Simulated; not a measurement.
## CaAgP: opening a crack plane

CaAgP, P-62m, a = 6.922 Å, c = 4.146 Å. The structure is a COD entry; whether it is the stable form wasn't checked. The program: PBEsol, PAW, 420 eV, Γ-centred 5×8×3 mesh on 18 atoms, Gaussian smearing 0.03 eV; no spin polarisation. One cut on (100) per cell of 18 atoms is opened rigidly by x, between planes of Ag+Ca+P and Ag that stand 1.51 Å apart; y is the energy per area (28.703 Å², 1 eV/Å² = 16.02 J/m²).

```tsv
x (Å)	y (J/m²)
0.00	0.000
0.25	0.137
0.50	0.442
1.00	?
1.50	1.744
2.00	2.126
3.00	2.463
4.50	2.568
6.00	2.584
```

Problem. Fit the universal binding curve y = W[1 − (1 + x/l) e^(−x/l)] to the other rows, give the peak stress, and predict the missing value.

Solution. Least squares gives W = 2.60 J/m² and l = 0.649 Å. The stress dy/dx peaks at x = l with W/(e l) = 14.7 GPa, for rigid faces. At x = 1.00: x/l = 1.541, y = 1.185 J/m². The run gave 1.159 J/m², so the fit is 0.026 J/m² too high, within twice the rms miss on the fitted rows (0.014 J/m²).

Cost: 10 runs of about 23 core-minutes in all, on Intel Xeon 6975P-C (Granite Rapids) (shared hosts).